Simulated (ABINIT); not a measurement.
# AlAs (F-43m) in ABINIT: a series of runs

The runs below take AlAs through band structure, with PBE, OLYP, LDA-PZ.

All numbers are computed with ABINIT 10.8.3 (patched build); they aren't measurements. Logs are shortened: lines on timing, memory, paths and dates and some standing lists are left out, and cuts for length are marked. The log counts tension as positive stress, the text compression.

**1. The crystal as given**

Symmetry: F-43m, No. 216, cubic system. Conventional cell: a = 5.661 Å, b = 5.661 Å, c = 5.661 Å, α = 90.00°, β = 90.00°, γ = 90.00°. As (site symmetry -43m) is surrounded by 4 Al at 2.45 Å. Al (site symmetry -43m) is surrounded by 4 As at 2.45 Å.

**2. Band structure, PBE**

The input, run.abi:

```
ndtset 2

pp_dirpath "./"
pseudos "As.GGA_PBE-JTH_sp.xml, Al.GGA_PBE-JTH.xml"

acell 4.0027900669 4.0027900669 4.0027900669 Angstrom
rprim
     0.0000000000     0.7071067812     0.7071067812
     0.7071067812     0.0000000000     0.7071067812
     0.7071067812     0.7071067812     0.0000000000
ntypat 2
znucl 33 13
natom 2
typat 1 2
xred
     0.7500000000     0.7500000000     0.7500000000
     0.0000000000     0.0000000000     0.0000000000

ecut 20.0
pawecutdg 40.0

ixc 11

occopt 3
tsmear 0.00183747

nstep 100

iomode 3
prtwf 0
prteig 0
prtebands 0
enunit 2
prtden1 1

kptopt1 1
ngkpt1 8 8 8
nshiftk1 1
shiftk1 0.0 0.0 0.0
nband1 8
tolvrs1 1.0e-9

iscf2 -2
getden2 1
nband2 12
nbdbuf2 2
tolwfr2 1.0e-12
kptopt2 -9
ndivsm2 6
prteig2 1
prtvol2 -3
kptbounds2
     0.0000000000     0.0000000000     0.0000000000
     0.5000000000     0.0000000000     0.5000000000
     0.5000000000     0.2500000000     0.7500000000
     0.3750000000     0.3750000000     0.7500000000
     0.0000000000     0.0000000000     0.0000000000
     0.5000000000     0.5000000000     0.5000000000
     0.6250000000     0.2500000000     0.6250000000
     0.5000000000     0.2500000000     0.7500000000
     0.5000000000     0.5000000000     0.5000000000
     0.3750000000     0.3750000000     0.7500000000
```

Potentials or basis: JTH PAW PBE v2.0 sp.

Run with:

```console
$ abinit run.abi > log 2>&1
```

run.abo:

```text
.Version 10.8.3 of ABINIT
 DATASET    1 : space group F-4 3 m (#216); Bravais cF (face-center cubic)
================================================================================
 Values of the parameters that define the memory need for DATASET  1.
     intxc =       0    ionmov =       0      iscf =      17    lmnmax =       8
     lnmax =       4     mgfft =      32  mpssoang =       2    mqgrid =    3001
     natom =       2  nloc_mem =       2    nspden =       1   nspinor =       1
    nsppol =       1      nsym =      24    n1xccc =       1    ntypat =       2
    occopt =       3   xclevel =       2
       mpw =        1325          nfft =       32768          nkpt =          29
 PAW method is used; the additional fine FFT grid is defined by:
   mgfftf=        45    nfftf =     91125
================================================================================
================================================================================

 DATASET    2 : space group F-4 3 m (#216); Bravais cF (face-center cubic)
================================================================================
 Values of the parameters that define the memory need for DATASET  2.
     intxc =       0    ionmov =       0      iscf =      -2    lmnmax =       8
     lnmax =       4     mgfft =      32  mpssoang =       2    mqgrid =    3001
     natom =       2  nloc_mem =       2    nspden =       1   nspinor =       1
    nsppol =       1      nsym =      24    n1xccc =       1    ntypat =       2
    occopt =       3   xclevel =       2
       mpw =        1325          nfft =       32768          nkpt =         103
 PAW method is used; the additional fine FFT grid is defined by:
   mgfftf=        45    nfftf =     91125
================================================================================
================================================================================

--------------------------------------------------------------------------------
------------- Echo of variables that govern the present computation ------------
--------------------------------------------------------------------------------
 -outvars: echo values of preprocessed input variables --------
            acell      7.5641769659E+00  7.5641769659E+00  7.5641769659E+00 Bohr
              amu      7.49215900E+01  2.69815390E+01
             ecut      2.00000000E+01 Hartree
           enunit           2
           getden1          0
           getden2          1
             iscf1         17
             iscf2         -2
              ixc          11
           jdtset        1    2
           kptopt1          1
           kptopt2         -9
         kptrlatt        8    0    0      0    8    0      0    0    8
          kptrlen1     6.05134157E+01
          kptrlen2     3.00000000E+01
            natom           2
            nband1          8
            nband2         12
           nbdbuf1          0
           nbdbuf2          2
           ndtset           2
           ndivsm1          0
           ndivsm2          6
            ngfft          32      32      32
          ngfftdg          45      45      45
             nkpt1         29
             nkpt2        103
            nstep         100
             nsym          24
           ntypat           2
           occopt           3
        pawecutdg      4.00000000E+01 Hartree
         pawxcdev           0
        prtebands           0
           prteig1          0
           prteig2          1
           prtvol1          0
           prtvol2         -3
            prtwf           0
            rprim      0.0000000000E+00  7.0710678120E-01  7.0710678120E-01
                       7.0710678120E-01  0.0000000000E+00  7.0710678120E-01
                       7.0710678120E-01  7.0710678120E-01  0.0000000000E+00
[... 772 lines left out ...]
  3.6037E-01  3.6116E-01  3.9596E-01  4.3005E-01  6.0707E-01  6.2983E-01
 Non-SCF case, kpt  103 (  0.37500  0.37500  0.75000), residuals and eigenvalues=
  6.14E-13  3.79E-13  4.63E-13  6.20E-13  9.52E-14  6.27E-13  1.80E-13  5.18E-13
  3.95E-13  4.99E-13  4.36E-06  8.82E-05
 -2.9264E-01 -1.1807E-01 -5.3256E-02  6.0199E-03  1.5450E-01  2.5582E-01
  3.7454E-01  3.8003E-01  3.9565E-01  4.3589E-01  6.1392E-01  6.4370E-01

--- !ResultsGS
iteration_state: {dtset: 2, }
comment   : Summary of ground state results
lattice_vectors:
- [  0.0000000,   5.3486808,   5.3486808, ]
- [  5.3486808,   0.0000000,   5.3486808, ]
- [  5.3486808,   5.3486808,   0.0000000, ]
lattice_lengths: [   7.56418,    7.56418,    7.56418, ]
lattice_angles: [ 60.000,  60.000,  60.000, ] # degrees, (23, 13, 12)
lattice_volume:   3.0603426E+02
convergence: {deltae:  0.000E+00, res2:  0.000E+00, residm:  9.998E-13, diffor:  0.000E+00, }
etotal    :  -8.56632339E+00
entropy   :   0.00000000E+00
fermie    :   9.87898082E-02
cartesian_stress_tensor: null
pressure_GPa: null
xred      :
- [  7.5000E-01,   7.5000E-01,   7.5000E-01, As]
- [  0.0000E+00,   0.0000E+00,   0.0000E+00, Al]
cartesian_forces: null
force_length_stats: {min: null, max: null, mean: null, }
...

 Integrated electronic density in atomic spheres:
 ------------------------------------------------
 Atom  Sphere_radius  Integrated_density
    1        2.10392          2.80610118
    2        1.90363          0.74633086

================================================================================

 ----iterations are completed or convergence reached----

 Mean square residual over all n,k,spin=   41.710E-14; max=  99.979E-14
 reduced coordinates (array xred) for    2 atoms
       0.750000000000      0.750000000000      0.750000000000
       0.000000000000      0.000000000000      0.000000000000

 cartesian coordinates (angstrom) at end:
    1      4.24560000003749     4.24560000003749     4.24560000003749
    2      0.00000000000000     0.00000000000000     0.00000000000000
 length scales=  7.564176965945  7.564176965945  7.564176965945 bohr
              =  4.002790066900  4.002790066900  4.002790066900 angstroms
 Eigenvalues (hartree) for nkpt= 103  k points:
 kpt#   1, nband= 12, wtk=  1.00000, kpt=  0.0000  0.0000  0.0000 (reduced coord)
  -0.36387    0.07219    0.07219    0.07219    0.14792    0.23069    0.23069    0.23069
   0.40157    0.40757    0.40757    0.49636
 kpt#   2, nband= 12, wtk=  1.00000, kpt=  0.0294  0.0000  0.0294 (reduced coord)
  -0.36345    0.06751    0.07096    0.07096    0.15285    0.22905    0.23258    0.23258
   0.40115    0.40435    0.40815    0.49735
 kpt#   3, nband= 12, wtk=  1.00000, kpt=  0.0588  0.0000  0.0588 (reduced coord)
  -0.36219    0.05603    0.06745    0.06745    0.16497    0.22442    0.23806    0.23806
   0.38625    0.40988    0.41167    0.50031
 kpt#   4, nband= 12, wtk=  1.00000, kpt=  0.0882  0.0000  0.0882 (reduced coord)
  -0.36011    0.04140    0.06213    0.06213    0.18029    0.21750    0.24662    0.24662
   0.36791    0.41278    0.42322    0.50525
 kpt#   5, nband= 12, wtk=  1.00000, kpt=  0.1176  0.0000  0.1176 (reduced coord)
  -0.35722    0.02555    0.05560    0.05560    0.19613    0.20913    0.25767    0.25767
   0.34990    0.41683    0.43803    0.51216
 kpt#   6, nband= 12, wtk=  1.00000, kpt=  0.1471  0.0000  0.1471 (reduced coord)
  -0.35355    0.00934    0.04836    0.04836    0.19984    0.21028    0.27064    0.27064
[... 277 lines left out ...]
 kpt#  99, nband= 12, wtk=  1.00000, kpt=  0.4250  0.4250  0.6500 (reduced coord)
  -0.30148   -0.12065   -0.03260    0.02154    0.17664    0.27597    0.30599    0.34019
   0.41451    0.44256    0.52449    0.60569
 kpt# 100, nband= 12, wtk=  1.00000, kpt=  0.4125  0.4125  0.6750 (reduced coord)
  -0.29864   -0.11813   -0.04384    0.01690    0.17021    0.29201    0.32440    0.32810
   0.40852    0.43562    0.55065    0.61631
 kpt# 101, nband= 12, wtk=  1.00000, kpt=  0.4000  0.4000  0.7000 (reduced coord)
  -0.29600   -0.11674   -0.05140    0.01267    0.16405    0.28799    0.33784    0.34337
   0.40204    0.43094    0.57987    0.62357
 kpt# 102, nband= 12, wtk=  1.00000, kpt=  0.3875  0.3875  0.7250 (reduced coord)
  -0.29388   -0.11687   -0.05451    0.00900    0.15873    0.27245    0.36037    0.36116
   0.39596    0.43005    0.60707    0.62983
 kpt# 103, nband= 12, wtk=  1.00000, kpt=  0.3750  0.3750  0.7500 (reduced coord)
  -0.29264   -0.11807   -0.05326    0.00602    0.15450    0.25582    0.37454    0.38003
   0.39565    0.43589    0.61392    0.64370
 Eigenvalues (   eV  ) for nkpt= 103  k points:
 kpt#   1, nband= 12, wtk=  1.00000, kpt=  0.0000  0.0000  0.0000 (reduced coord)
  -9.90150    1.96442    1.96442    1.96442    4.02524    6.27753    6.27753    6.27753
  10.92723   11.09059   11.09059   13.50676
 kpt#   2, nband= 12, wtk=  1.00000, kpt=  0.0294  0.0000  0.0294 (reduced coord)
  -9.89004    1.83703    1.93081    1.93081    4.15923    6.23283    6.32893    6.32893
  10.91594   11.00299   11.10621   13.53359
 kpt#   3, nband= 12, wtk=  1.00000, kpt=  0.0588  0.0000  0.0588 (reduced coord)
  -9.85578    1.52461    1.83527    1.83527    4.48899    6.10675    6.47786    6.47786
  10.51041   11.15351   11.20210   13.61405
 kpt#   4, nband= 12, wtk=  1.00000, kpt=  0.0882  0.0000  0.0882 (reduced coord)
  -9.79903    1.12646    1.69072    1.69072    4.90601    5.91861    6.71088    6.71088
  10.01141   11.23226   11.51631   13.74846
 kpt#   5, nband= 12, wtk=  1.00000, kpt=  0.1176  0.0000  0.1176 (reduced coord)
  -9.72035    0.69528    1.51283    1.51283    5.33704    5.69069    7.01156    7.01156
   9.52132   11.34240   11.91949   13.93665
 kpt#   6, nband= 12, wtk=  1.00000, kpt=  0.1471  0.0000  0.1471 (reduced coord)
  -9.62056    0.25427    1.31605    1.31605    5.43799    5.72201    7.36457    7.36457
[... 278 lines left out ...]
  -8.20367   -3.28313   -0.88722    0.58609    4.80654    7.50958    8.32633    9.25702
  11.27952   12.04264   14.27214   16.48178
 kpt# 100, nband= 12, wtk=  1.00000, kpt=  0.4125  0.4125  0.6750 (reduced coord)
  -8.12635   -3.21449   -1.19281    0.46000    4.63166    7.94604    8.82729    8.92804
  11.11640   11.85377   14.98390   16.77060
 kpt# 101, nband= 12, wtk=  1.00000, kpt=  0.4000  0.4000  0.7000 (reduced coord)
  -8.05459   -3.17654   -1.39876    0.34484    4.46416    7.83667    9.19310    9.34366
  10.94003   11.72655   15.77918   16.96813
 kpt# 102, nband= 12, wtk=  1.00000, kpt=  0.3875  0.3875  0.7250 (reduced coord)
  -7.99702   -3.18032   -1.48318    0.24502    4.31930    7.41369    9.80623    9.82766
  10.77472   11.70216   16.51928   17.13856
 kpt# 103, nband= 12, wtk=  1.00000, kpt=  0.3750  0.3750  0.7500 (reduced coord)
  -7.96302   -3.21296   -1.44916    0.16381    4.20416    6.96108   10.19187   10.34111
  10.76606   11.86120   16.70564   17.51584

== END DATASET(S) ==============================================================
================================================================================

 -outvars: echo values of variables after computation  --------
            acell      7.5641769659E+00  7.5641769659E+00  7.5641769659E+00 Bohr
           etotal1    -8.5663233862E+00
            fcart1     1.5731946988E-29 -3.1463893976E-30 -9.4391681928E-30
                      -1.5731946988E-29  3.1463893976E-30  9.4391681928E-30
            rprim      0.0000000000E+00  7.0710678120E-01  7.0710678120E-01
                       7.0710678120E-01  0.0000000000E+00  7.0710678120E-01
                       7.0710678120E-01  7.0710678120E-01  0.0000000000E+00
           strten1    -9.2578897697E-05 -9.2578897697E-05 -9.2578897697E-05
                       0.0000000000E+00  0.0000000000E+00  0.0000000000E+00
           xangst      4.2456000000E+00  4.2456000000E+00  4.2456000000E+00
                       0.0000000000E+00  0.0000000000E+00  0.0000000000E+00
             xred      7.5000000000E-01  7.5000000000E-01  7.5000000000E-01
                       0.0000000000E+00  0.0000000000E+00  0.0000000000E+00
 Calculation completed.
```

It took 30 s on 1 thread of Arm Neoverse V1, shared host; peak memory 0.13 GiB.

Results:

* Free energy: -233.1015 eV
* Pressure: 2.7 GPa
* Band gap on the k mesh: 1.43 eV, indirect (least direct gap 2.06 eV)
* Band gap along the path: 1.43 eV, indirect (least direct gap 2.06 eV)
* Valence electrons inside the program's atomic spheres: As 2.81; Al 0.75

Levels at the corners of the path, in eV from the valence-band top:
```tsv
point	band 1	band 2	band 3	band 4	band 5	band 6	band 7	band 8
Γ	-11.87	0.00	0.00	0.00	2.06	4.31	4.31	4.31
X	-9.90	-5.43	-2.17	-2.17	1.43	2.29	10.38	10.38
W	-9.86	-5.09	-3.18	-2.83	4.34	5.67	5.74	6.11
K	-9.93	-5.18	-3.41	-1.80	2.24	5.00	8.23	8.38
Γ	-11.87	0.00	0.00	0.00	2.06	4.31	4.31	4.31
L	-10.45	-5.57	-0.82	-0.82	2.15	4.70	4.70	7.79
U	-9.93	-5.18	-3.41	-1.80	2.24	5.00	8.23	8.38
W	-9.86	-5.09	-3.18	-2.83	4.34	5.67	5.74	6.11
L	-10.45	-5.57	-0.82	-0.82	2.15	4.70	4.70	7.79
K	-9.93	-5.18	-3.41	-1.80	2.24	5.00	8.23	8.38
```

Caveat: this set keeps more shells in the core, which shifts pressures and gaps. Expect the measured gap to be larger: semilocal functionals such as PBE lack the derivative discontinuity.

**3. Band structure, OLYP**

The input, run.abi:

```
# Datasets: ground state, then fixed potential
ndtset 2

# Pseudopotentials
pp_dirpath "./"
pseudos "As.GGA_PBE-JTH.xml, Al.GGA_PBE-JTH.xml"

# Structure
acell 3*1.0 Angstrom
rprim
     0.0000000000     2.8304000000     2.8304000000
     2.8304000000     0.0000000000     2.8304000000
     2.8304000000     2.8304000000     0.0000000000
ntypat 2
znucl 33 13
natom 2
typat 1 2
xcart
     4.2456000000     4.2456000000     4.2456000000
     0.0000000000     0.0000000000     0.0000000000 Angstrom

# Plane-wave basis
ecut 20.0
pawecutdg 40.0

# Exchange and correlation
ixc -110131

# Bands and occupations
occopt 3
tsmear 0.05 eV

# SCF cycle
nstep 100

# Output
iomode 3
prtwf 0
prteig 0
prtebands 0
enunit 2
prtden1 1
prtvha1 1
prtvclmb1 1
prtpot1 1

# Dataset 1
kptopt1 1
ngkpt1 8 8 8
nshiftk1 1
shiftk1 0.0 0.0 0.0
nband1 13
tolvrs1 1.0e-9

# Dataset 2: bands along G-X-W-K-G-L-U-W-L-K
iscf2 -2
getden2 1
nband2 17
nbdbuf2 2
tolwfr2 1.0e-12
kptopt2 -9
ndivsm2 8
prteig2 1
kptbounds2
     0.0000000000     0.0000000000     0.0000000000
     0.5000000000     0.0000000000     0.5000000000
     0.5000000000     0.2500000000     0.7500000000
     0.3750000000     0.3750000000     0.7500000000
     0.0000000000     0.0000000000     0.0000000000
     0.5000000000     0.5000000000     0.5000000000
     0.6250000000     0.2500000000     0.6250000000
     0.5000000000     0.2500000000     0.7500000000
     0.5000000000     0.5000000000     0.5000000000
     0.3750000000     0.3750000000     0.7500000000
```

Potentials or basis: JTH PAW PBE v2.0.

Run with:

```console
$ abinit run.abi > log 2>&1
```

Run time: 76 s. Hardware: 1 thread of Arm Neoverse V1, shared host; peak memory 0.15 GiB.

The run converged. Its results:

| Property | Result |
| --- | --- |
| Free energy | -3165.4603 eV |
| Pressure | 3.0 GPa |
| Band gap on the k mesh | 1.74 eV, indirect (least direct gap 2.34 eV) |
| Band gap along the path | 1.74 eV, indirect (least direct gap 2.34 eV) |
| Valence electrons inside the program's atomic spheres | As 12.79; Al 0.74 |

Levels at the corners of the path, in eV from the valence-band top:
```csv
point,band 5,band 6,band 7,band 8,band 9,band 10,band 11,band 12,band 13,band 14
Γ,-35.16,-11.77,0.00,0.00,0.00,2.34,4.36,4.36,4.36,9.00
X,-35.16,-9.84,-5.33,-2.13,-2.13,1.74,2.54,10.43,10.43,12.09
W,-35.16,-9.81,-5.00,-3.07,-2.72,4.57,5.74,5.85,6.31,10.72
K,-35.16,-9.87,-5.08,-3.29,-1.77,2.50,5.17,8.24,8.50,8.95
Γ,-35.16,-11.77,0.00,0.00,0.00,2.34,4.36,4.36,4.36,9.00
L,-35.16,-10.38,-5.44,-0.81,-0.81,2.37,4.78,4.78,8.24,11.63
U,-35.16,-9.87,-5.08,-3.29,-1.77,2.50,5.17,8.24,8.50,8.95
W,-35.16,-9.81,-5.00,-3.07,-2.72,4.57,5.74,5.85,6.31,10.72
L,-35.16,-10.38,-5.44,-0.81,-0.81,2.37,4.78,4.78,8.24,11.63
K,-35.16,-9.87,-5.08,-3.29,-1.77,2.50,5.17,8.24,8.50,8.95
```

Caveat: the PAW data sets were made with another functional, which shifts forces and pressure a little.

**4. Band structure, LDA-PZ**

run.abi: that of step 3 with these lines changed.

```diff
@@ -5,10 +5,10 @@
 pp_dirpath "./"
-pseudos "As.GGA_PBE-JTH.xml, Al.GGA_PBE-JTH.xml"
+pseudos "As.LDA_PW-JTH.xml, Al.LDA_PW-JTH.xml"
 
 # Structure
-acell 3*1.0 Angstrom
+acell 3*1.0
 rprim
-     0.0000000000     2.8304000000     2.8304000000
-     2.8304000000     0.0000000000     2.8304000000
-     2.8304000000     2.8304000000     0.0000000000
+     0.0000000000     5.3486808231     5.3486808231
+     5.3486808231     0.0000000000     5.3486808231
+     5.3486808231     5.3486808231     0.0000000000
 ntypat 2
@@ -17,5 +17,5 @@
 typat 1 2
-xcart
-     4.2456000000     4.2456000000     4.2456000000
-     0.0000000000     0.0000000000     0.0000000000 Angstrom
+xred
+     0.7500000000     0.7500000000     0.7500000000
+     0.0000000000     0.0000000000     0.0000000000
 
@@ -26,3 +26,3 @@
 # Exchange and correlation
-ixc -110131
+ixc 2
 
@@ -30,3 +30,3 @@
 occopt 3
-tsmear 0.05 eV
+tsmear 0.00183747
 
@@ -42,5 +42,2 @@
 prtden1 1
-prtvha1 1
-prtvclmb1 1
-prtpot1 1
 
@@ -61,4 +58,5 @@
 kptopt2 -9
-ndivsm2 8
+ndivsm2 6
 prteig2 1
+prtvol2 -3
 kptbounds2
```

Potentials or basis: JTH PAW LDA v2.0.

Run with:

```console
$ abinit run.abi > log 2>&1
```

Wall time 56 s (1 thread of Arm Neoverse V1, shared host); peak memory 0.12 GiB.

The run converged. Its results:

* Free energy: -3164.6140 eV
* Pressure: -1.3 GPa
* Band gap on the k mesh: 1.35 eV, indirect (least direct gap 1.84 eV)
* Band gap along the path: 1.35 eV, indirect (least direct gap 1.84 eV)
* Valence electrons inside the program's atomic spheres: As 12.79; Al 0.76

Levels at the corners of the path, in eV from the valence-band top:
```tsv
point	band 6	band 7	band 8	band 9	band 10	band 11	band 12	band 13
Γ	-11.92	0.00	0.00	0.00	1.84	4.26	4.26	4.26
X	-9.97	-5.44	-2.17	-2.17	1.35	2.21	10.20	10.20
W	-9.94	-5.10	-3.20	-2.84	4.26	5.56	5.62	5.99
K	-10.00	-5.18	-3.43	-1.80	2.15	4.90	8.11	8.20
Γ	-11.92	0.00	0.00	0.00	1.84	4.26	4.26	4.26
L	-10.51	-5.59	-0.82	-0.82	2.01	4.65	4.65	7.59
U	-10.00	-5.18	-3.43	-1.80	2.15	4.90	8.11	8.20
W	-9.94	-5.10	-3.20	-2.84	4.26	5.56	5.62	5.99
L	-10.51	-5.59	-0.82	-0.82	2.01	4.65	4.65	7.59
K	-10.00	-5.18	-3.43	-1.80	2.15	4.90	8.11	8.20
```

**5. The runs side by side**

| level | potentials or basis | gap on the mesh (eV) | pressure (GPa) |
| --- | --- | --- | --- |
| PBE | JTH PAW PBE v2.0 sp | 1.43 | 2.7 |
| OLYP | JTH PAW PBE v2.0 | 1.74 | 3.0 |
| LDA-PZ | JTH PAW LDA v2.0 | 1.35 | -1.3 |

Alike in all rows: task band structure; no spin polarisation; cell as given; k mesh 8 × 8 × 8; cutoff (eV) 544; smearing fermi-dirac 0.05 eV.

Caveats: this set keeps more shells in the core, which shifts pressures and gaps (some runs); the PAW data sets were made with another functional, which shifts forces and pressure a little (some runs).

Total energies depend on the potentials used, so only differences within one code and one set of settings carry meaning.
